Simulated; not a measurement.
Crystal: CrB4.

```
Cr B
1.0
    -1.43585    2.37410    2.74280
     1.43585   -2.37410    2.74280
     1.43585    2.37410   -2.74280
Cr B
1 4
Direct
  0.00000 0.00000 0.00000
  0.53740 0.34410 0.19330
  0.46260 0.65590 0.80670
  0.84920 0.65590 0.19330
  0.15080 0.34410 0.80670
```

Base run:

```yaml
Program: an electronic-structure code
Functional: PBEsol
Potentials_or_basis: built-in PAW
Cutoff: "420 eV (not typed: the program's choice for these potentials)"
k_mesh: 9 × 9 × 9
Occupations: fermi-dirac, width 0.05 eV
Spin: collinear spin, ferromagnetic start
Starting_moments: "[2.2, 0.0, 0.0, 0.0, 0.0] μB"
Fixed_moment: 2.2 μB
```

Its results: pressure 6.8 GPa; site moments Cr +1.55; B +0.03 μB; largest force 0.852 eV/Å.

**Question.** The run is repeated on the same cell with these changes: fixed moment from 2.2 μB to 4.5 μB; moments at the start from [2.2, 0.0, 0.0, 0.0, 0.0] to [4.5, 0.0, 0.0, 0.0, 0.0]. What comes out?

**Answer.** Pressure 33.2 GPa; site moments Cr +2.48; B +0.16 μB; largest force 0.228 eV/Å.

Caveats: the total moment is fixed, so each spin has its own Fermi level; a cell with one magnetic atom can't hold antiferromagnetic order, which such compounds often take; the PAW data sets come from PBE, with cores solved anew for the run's functional, which leaves a small shift of forces and pressure; the thresholds are loose for stress; the pressure on the cell as given is tens of GPa (some runs).

Run times: of two timed runs behind this (PBEsol single point; inputs of 5 atoms), the shorter took 21 s of wall time and the longer 23 s, on 2 threads of Intel Xeon at 2.5 GHz (Skylake/Cascade Lake). Launch command: `dft run input.yaml --threads 2 --pin off --max-ram 5632MiB --backend cpu --events-out ev --progress --plain --runs-dir out`. The hosts were shared, so the times are rough. The program was a development build.
